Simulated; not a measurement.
# NbTe (Cm): convergence with smearing width

Aim: find how far smearing width must go before the results for NbTe settle, at LDA+U. This setting moves, with any that are tied to it; all else stays.

All numbers are computed with an electronic-structure code; they aren't measurements. Logs are shortened: lines on timing, memory, paths and dates and some standing lists are left out, and cuts for length are marked.

## (1) The cell of the first run

The typed cell holds 2 atoms: a = 3.703 Å, b = 3.703 Å, c = 3.694 Å, α = 90.00°, β = 90.00°, γ = 120.00°.

The cell comes from a database or a generator and needn't be the stable form of this composition.

The cell isn't the ideal one: atoms moved at random, drawn with an rms of 0.05 Å.

## (2) With smearing width 0.3 eV

Input file input.yaml:

```yaml
crystal:
  lattice:
    - [3.7029743866, 0.0, 0.0]
    - [-1.8514871933, 3.2068698884, 0.0]
    - [0.0, 0.0, 3.694211]
  atoms:
    - { symbol: Te, position: [0.665362, 0.329518, -0.005636] }
    - { symbol: Nb, position: [0.000673, -0.002715, 0.506854] }
hamiltonian:
  xc: lda
  pseudopotentials: { kind: paw }
  hubbard: { sites: [{ species: Nb, l: d, u_eff: 4.0 }] }
kpoints:
  mp_grid: { grid: [6, 6, 5] }
scf:
  occupations: { method: gaussian, width: 0.3 }
output:
  forces: true
  stress: true
  eigenvalues: true
```

Potentials or basis: built-in PAW.

Launch:

```sh
> dft run input.yaml --threads 2 --pin off --max-ram 5632MiB --backend cpu --events-out ev --progress --plain --runs-dir out
```

Wall time 6 s (2 threads of Arm Neoverse V2, shared host); peak memory 0.39 GiB.

Results:

- Free energy: -11265.2320 eV
- Pressure: -6.3 GPa
- Largest force: 0.417 eV/Å
- Band gap on the k mesh: none (metal or under the smearing width)

## (3) With smearing width 0.2 eV

Changes to input.yaml since step 2:

```diff
@@ -15,3 +15,3 @@
 scf:
-  occupations: { method: gaussian, width: 0.3 }
+  occupations: { method: gaussian, width: 0.2 }
 output:
```

Potentials or basis: built-in PAW.

Launch:

```sh
> dft run input.yaml --threads 2 --pin off --max-ram 5632MiB --backend cpu --events-out ev --progress --plain --runs-dir out
```

It took 5.9 s on 2 threads of Arm Neoverse V2, shared host; peak memory 0.39 GiB.

Results:

| Item | Value |
| --- | --- |
| Free energy | -11265.2125 eV |
| Pressure | -6.4 GPa |
| Largest force | 0.425 eV/Å |
| Band gap on the k mesh | none (metal or under the smearing width) |

## (4) With smearing width 0.15 eV

Changes to input.yaml since step 3:

```diff
@@ -15,3 +15,3 @@
 scf:
-  occupations: { method: gaussian, width: 0.2 }
+  occupations: { method: gaussian, width: 0.15 }
 output:
```

Launch:

```sh
> dft run input.yaml --threads 2 --pin off --max-ram 5632MiB --backend cpu --events-out ev --progress --plain --runs-dir out
```

Run time: 6.2 s. Hardware: 2 threads of Arm Neoverse V2, shared host; peak memory 0.39 GiB.

What came out:

```
Free energy            : -11265.2058 eV
Pressure               : -6.5 GPa
Largest force          : 0.428 eV/Å
Band gap on the k mesh : none (metal or under the smearing width)
```

## (5) With smearing width 0.1 eV

Changes to input.yaml since step 4:

```diff
@@ -15,3 +15,3 @@
 scf:
-  occupations: { method: gaussian, width: 0.15 }
+  occupations: { method: gaussian, width: 0.1 }
 output:
```

Launch:

```sh
> dft run input.yaml --threads 2 --pin off --max-ram 5632MiB --backend cpu --events-out ev --progress --plain --runs-dir out
```

Wall time 7.3 s (2 threads of Arm Neoverse V2, shared host); peak memory 0.39 GiB.

What came out:

```yaml
Free_energy: -11265.2009 eV
Pressure: -6.5 GPa
Largest_force: 0.428 eV/Å
Band_gap_on_the_k_mesh: none (metal or under the smearing width)
```

## (6) With smearing width 0.05 eV

Changes to input.yaml since step 5:

```diff
@@ -15,3 +15,3 @@
 scf:
-  occupations: { method: gaussian, width: 0.1 }
+  occupations: { method: gaussian, width: 0.05 }
 output:
```

Potentials or basis: built-in PAW.

Launch:

```sh
> dft run input.yaml --threads 2 --pin off --max-ram 5632MiB --backend cpu --events-out ev --progress --plain --runs-dir out
```

Run time: 8.2 s. Hardware: 2 threads of Arm Neoverse V2, shared host; peak memory 0.39 GiB.

Results (log left out):

```
Free energy            : -11265.1974 eV
Pressure               : -6.5 GPa
Largest force          : 0.420 eV/Å
Band gap on the k mesh : none (metal or under the smearing width)
```

## (7) With smearing width 0.025 eV

Changes to input.yaml since step 6:

```diff
@@ -15,3 +15,3 @@
 scf:
-  occupations: { method: gaussian, width: 0.05 }
+  occupations: { method: gaussian, width: 0.025 }
 output:
```

Launch:

```sh
> dft run input.yaml --threads 2 --pin off --max-ram 5632MiB --backend cpu --events-out ev --progress --plain --runs-dir out
```

It took 5.6 s on 2 threads of Arm Neoverse V2, shared host; peak memory 0.39 GiB.

It converged, with:

```
Free energy            : -11265.1968 eV
Pressure               : -6.5 GPa
Largest force          : 0.413 eV/Å
Band gap on the k mesh : none (metal or under the smearing width)
```

## (8) With smearing width 0.01 eV

Changes to input.yaml since step 7:

```diff
@@ -15,3 +15,3 @@
 scf:
-  occupations: { method: gaussian, width: 0.025 }
+  occupations: { method: gaussian, width: 0.01 }
 output:
```

Launch:

```sh
> dft run input.yaml --threads 2 --pin off --max-ram 5632MiB --backend cpu --events-out ev --progress --plain --runs-dir out
```

It took 17 s on 2 threads of Arm Neoverse V2, shared host; peak memory 0.43 GiB.

Results (log left out):

```yaml
Free_energy: -11265.1966 eV
Pressure: -6.5 GPa
Largest_force: 0.413 eV/Å
Band_gap_on_the_k_mesh: none (metal or under the smearing width)
```

## (9) With smearing width 0.005 eV

Changes to input.yaml since step 8:

```diff
@@ -15,3 +15,3 @@
 scf:
-  occupations: { method: gaussian, width: 0.01 }
+  occupations: { method: gaussian, width: 0.005 }
 output:
```

Potentials or basis: built-in PAW.

Launch:

```sh
> dft run input.yaml --threads 2 --pin off --max-ram 5632MiB --backend cpu --events-out ev --progress --plain --runs-dir out
```

Output:

```text
Warning: RAYON_NUM_THREADS=2 ignored (pool sized by the plan → 2); use --threads N
Te: projections on atomic orbitals take those of the free atom [Kr] 4d10 5s2 5p4, of charge +0.00 (hamiltonian.pseudopotentials.projection_atoms); the dataset's partial waves leave at most 7.8e-6 of an orbital's norm unspanned inside its sphere
Nb: projections on atomic orbitals take those of the free atom [Ar 3d10] 4s2 4p6 4d4 5s1, of charge +0.00 (hamiltonian.pseudopotentials.projection_atoms); the dataset's partial waves leave at most 4.9e-6 of an orbital's norm unspanned inside its sphere
Engine: dft, aarch64-unknown-linux-gnu
Pseudopotentials: kind: paw
Pseudopotential: Te, paw, valence charge 16, recommended cutoff 420 eV (normal), Te.paw
Pseudopotential: Nb, paw, valence charge 13, recommended cutoff 420 eV (normal), Nb.paw
Functional definition: SPW92
  exchange = slater_x
  correlation = pw_c
Crystal: 2 atoms, lattice volume = 43.869 Å³
Basis set: ecut = 420 eV, 865 PW (Γ)
Bands: 19, of which v1, the nominal top of the filled ones, is band 15 counted from 1 (14 counted from 0)
Symmetry: 1 space group operations
Space group: P1 (ITA 1), of the structure as read, at distance tolerance 3.5e-5 Å
k-points: 92 of 180 (time reversal used)
Non-local potential: Te, projectors of the file, l = 0: 2, l = 1: 2, l = 2: 2, l = 3: 2
Non-local potential: Nb, projectors of the file, l = 0: 3, l = 1: 2, l = 2: 2, l = 3: 1
PAW form: soft (Blöchl's): semilocal exchange-correlation on the pseudo side does not see the compensation charge
PAW frozen core: Te, regenerated for the run's functional, and the local potential with it (the file was generated under x = pbe(κ = 0.804, μ = 0.2195149727645171), c = pbe(β = 0.06672455060314922))
PAW frozen core: Nb, regenerated for the run's functional, and the local potential with it (the file was generated under x = pbe(κ = 0.804, μ = 0.2195149727645171), c = pbe(β = 0.06672455060314922))
PAW one-centre angular grid: Te, 590 points (default); XC on 64 Gauss nodes
PAW one-centre angular grid: Nb, 590 points (default); XC on 64 Gauss nodes
Initial density: superposition of atomic densities (chi_scale 0.1, normalization cell, long waves kept (reshape's long-wave potential 0.00 eV rms))
Initial wavefunctions: pseudopotential atomic-orbital guess
Functional: x = slater, c = lda
iter 1 solved again at ethr=2.30e-3 eV; its pass at ethr=3.10e-3 eV (dr2=6.67e-1 eV) is discarded
SCF iter   1: F=—  HF=-11265.362760 eV  |F-HF|=—  |Δ(HF+E_count)|=         —  Δρ=3.77e-2  dr2=6.68e-1  ethr=2.30e-3  ⟨swp⟩=1.0  Hψ=12220  notcnv=0
preconditioner: auto → none  [insulator: Δε(μ)=0.033 eV  Ē_g=7.661 eV  σ=0.005 eV  W_gap=0.80  n_scr=8 (ndim 8)  ℏωp=18.6 eV  f_vac=0.000  D(μ)=4.63/eV (n_scr^D=70)  ε∞_Penn≈6.9]
SCF iter   2: F=—  HF=-11265.182061 eV  |F-HF|=—  |Δ(HF+E_count)|=   1.81e-1  Δρ=1.49e-2  dr2=7.91e-2  ethr=2.30e-3  ⟨swp⟩=3.0  Hψ=3404  notcnv=0
SCF iter   3: F=—  HF=-11265.197802 eV  |F-HF|=—  |Δ(HF+E_count)|=   1.57e-2  Δρ=6.79e-3  dr2=3.26e-2  ethr=2.73e-4  ⟨swp⟩=3.6  Hψ=3982  notcnv=0  defer=9
SCF iter   4: F=—  HF=-11265.194477 eV  |F-HF|=—  |Δ(HF+E_count)|=   3.33e-3  Δρ=2.91e-3  dr2=5.18e-3  ethr=1.13e-4  ⟨swp⟩=2.8  Hψ=2952  notcnv=0  defer=44
SCF iter   5: F=—  HF=-11265.195873 eV  |F-HF|=—  |Δ(HF+E_count)|=   1.40e-3  Δρ=8.38e-4  dr2=2.86e-4  ethr=1.78e-5  ⟨swp⟩=2.1  Hψ=2483  notcnv=0  defer=44
SCF iter   6: F=—  HF=-11265.196565 eV  |F-HF|=—  |Δ(HF+E_count)|=   6.91e-4  Δρ=4.54e-4  dr2=1.29e-4  ethr=9.87e-7  ⟨swp⟩=2.7  Hψ=3482  notcnv=0  defer=44
SCF iter   7: F=—  HF=-11265.196572 eV  |F-HF|=—  |Δ(HF+E_count)|=   7.49e-6  Δρ=1.74e-4  dr2=8.88e-6  ethr=4.45e-7  ⟨swp⟩=2.0  Hψ=3318  notcnv=0  defer=44
SCF iter   8: F=—  HF=-11265.196596 eV  |F-HF|=—  |Δ(HF+E_count)|=   2.39e-5  Δρ=6.09e-5  dr2=1.04e-6  ethr=3.06e-8  ⟨swp⟩=2.0  Hψ=3051  notcnv=0  defer=44
SCF iter   9: F=—  HF=-11265.196599 eV  |F-HF|=—  |Δ(HF+E_count)|=   2.76e-6  Δρ=3.74e-5  dr2=4.51e-7  ethr=3.59e-9  ⟨swp⟩=2.0  Hψ=2902  notcnv=0  defer=44
SCF iter  10: F=-11265.196599 eV  HF=-11265.196599 eV  |F-HF|=8.39e-9  |Δ(HF+E_count)|=   6.03e-7  Δρ=1.82e-5  dr2=9.78e-8  ethr=3.45e-10  ⟨swp⟩=5.6  Hψ=8408  notcnv=0
SCF 1 converged in 10 iterations: F = -11265.196599 eV  dr2 = 9.78e-8
SCF converged after 10 iterations
Free energy (F): -11265.196599 eV
Harris-Foulkes:  -11265.196599 eV  (|F-HF|=8.39e-9)
Internal energy: -11265.196568 eV  (E = F + TS)
E sigma→0 (E₀):  -11265.196584 eV
Entropy (-TS):   -0.000031 eV (-0.016 meV/atom)
Fermi energy:    15.703545 eV
--- Per-component energies (eV) ---
  E_band       = -285.214476
  E_kinetic    = 577.243247
  E_local      = -1745.370135  (includes V_loc(G=0)·N_el)
  E_nonlocal   = -178.208383
  E_hartree    = 936.910680
  E_xc         = -298.262745
  E_vxc        = -317.624680  (∫ρ·V_xc dr)
  E_hubbard    = 4.920491  (on-site DFT+U / exact-exchange correction)
  E_vhub       = 0.583748  (the Hubbard potential's part of the band-sum identity)
  E_paw        = -7476.909500  (= ΣΔE_a)
  E_vpaw       = -495.650128  (= ΣTr[D̂ρ^β])
  E_aug_tail   = -0.000188  (compensation charges beyond the density's cutoff)
  E_ewald      = -3086.624392
  E_core_change = 1.104356  (= ΣΔE_core)
  E_smearing   = -0.000031  (= −TS)
  E_closure    = -0.000000  (closes the sum)
  Σ components = -11265.196599   (vs F -11265.196599, Δ=0.00e0)
--- Forces (eV/Å), atoms counted from 1 ---
  atom   1  Te     0.04872394     0.02422610     0.40940065
  atom   2  Nb    -0.04869143    -0.02439022    -0.40942870
  max |Σ_I F_I| component: 1.64e-4 eV/Å
--- Stress (GPa, compression-positive) ---
       -6.278060       0.107288       0.035970
        0.107288      -6.493037       0.074192
        0.035970       0.074192      -6.605147
  P = ⅓ Tr σ = -6.4587 GPa (-64.587 kbar)
--- Band table (eV; the first three rows and the last of 92) ---
  k-point 0: bands = ["-39.9229", "-22.3079", "-22.3078", "-22.2985", "-22.2980", "-22.2973", "-16.2599", "-15.9184", "-15.9148", "1.2969", "12.4007", "12.4155", "12.8932", "13.3617", "15.8346", "15.8516", "17.9649", "18.0182", "18.3537"]
  k-point 1: bands = ["-39.9207", "-22.3076", "-22.3073", "-22.3004", "-22.2999", "-22.2931", "-16.2989", "-15.9144", "-15.9108", "1.6726", "10.6412", "12.6223", "12.6416", "14.7131", "15.0967", "15.1267", "18.2611", "18.2690", "19.2883"]
  k-point 2: bands = ["-39.9158", "-22.3078", "-22.3071", "-22.3027", "-22.3024", "-22.2864", "-16.3621", "-15.9079", "-15.9043", "2.4488", "8.4921", "12.9610", "13.0005", "14.5843", "14.6191", "16.2026", "17.4788", "17.5309", "20.4730"]
  k-point 91: bands = ["-39.9105", "-22.3103", "-22.3090", "-22.3039", "-22.2923", "-22.2794", "-16.3201", "-16.0314", "-15.9319", "3.2887", "9.3372", "10.1002", "11.5078", "14.2609", "16.5917", "16.6606", "17.7490", "18.6703", "19.3665"]
Occupation matrices written to <dir>
```

occupation_matrices:

```text
# The occupation matrices of the corrected shells as a run of the program 0.0.0 ended. An entry of
# hamiltonian.hubbard.sites starts from them by `starting_ns: <path of this file>`, where that key's refused
# combinations let it.
# Free energy -11265.196599 eV.
# projection_atom_Te: [Kr] 4d10 5s2 5p4
# projection_atom_Nb: [Ar 3d10] 4s2 4p6 4d4 5s1
format: dft-occupation-matrices/1
state: converged
spin: unpolarized
projectors: all-electron-ortho-atomic
projection_frame: null
lattice: # Å
  - [3.7029743866, 0.0, 0.0]
  - [-1.8514871933, 3.2068698884, 0.0]
  - [0.0, 0.0, 3.694211]
atoms: # fractions of the lattice vectors
  - {symbol: Te, position: [0.665362, 0.329518, -0.005636]}
  - {symbol: Nb, position: [0.000673, -0.002715, 0.506854]}
sites: # a site counts the atoms from 0
  - {site: 1, l: d, shell: 4, starting_ns: [{spin: up, occupation_matrix: site1_d}]} # 4.629 electrons, filled orbitals 0
occupation_matrices: # on the real harmonics m = 0, +1, -1, ... of the Cartesian axes; of spinors up first
  site1_d:
    matrix:
      - [0.3803776033520541, -2.300898971867161e-6, -0.00018340218959975483, -0.0005531420445535826, -0.0004127411228213256]
      - [-2.300898971867161e-6, 0.45372441751474596, -0.0003480664047295173, 5.055092588900361e-5, -0.00995132455665041]
      - [-0.00018340218959975483, -0.0003480664047295173, 0.4512700512440383, -0.01375738422378393, -1.310120832499775e-5]
      - [-0.0005531420445535826, 5.055092588900361e-5, -0.01375738422378393, 0.5095227260271518, 0.0016899727561993337]
      - [-0.0004127411228213256, -0.00995132455665041, -1.310120832499775e-5, 0.0016899727561993337, 0.5194280985147572]
```

Wall time 5.5 s (2 threads of Arm Neoverse V2, shared host); peak memory 0.39 GiB.

What came out:

| Quantity | Value |
| --- | --- |
| Free energy | -11265.1966 eV |
| Pressure | -6.5 GPa |
| Largest force | 0.413 eV/Å |
| Band gap on the k mesh | none (metal or under the smearing width) |

## (10) The series at a glance

```
smearing width  energy less the tightest run, at zero smearing (meV/atom)  pressure (GPa)  largest force (eV/Å)  SCF cycles  CPU time (s)  peak memory (GiB)
        0.3 eV                                                      -0.27           -6.27                 0.417          11            12               0.39
        0.2 eV                                                      -0.24           -6.44                 0.425          11            11               0.39
       0.15 eV                                                      -0.33           -6.49                 0.428          11            12               0.39
        0.1 eV                                                       0.02           -6.50                 0.428          14            14               0.39
       0.05 eV                                                       0.15           -6.47                 0.420          16            16               0.39
      0.025 eV                                                      -0.02           -6.46                 0.413          11            11               0.39
       0.01 eV                                                       0.01           -6.46                 0.413          14            34               0.43
      0.005 eV                                                       0.00           -6.46                 0.413          10            11               0.39
```

Against the tightest run, the energy stays within 1 meV/atom from 0.3 eV on; the pressure stays within 0.1 GPa from 0.2 eV on; the largest force stays within 0.005 eV/Å from 0.025 eV on. Narrower smearing needs a denser k mesh, so at a fixed mesh the narrowest width isn't the most accurate. The tightest run that finished is the yardstick and may itself not be fully converged.

Caveats: U without spin polarisation on a metal has little footing; the PAW data sets come from PBE, with cores solved anew for the run's functional, which leaves a small shift of forces and pressure; the U is typed as a test and isn't derived for this compound.
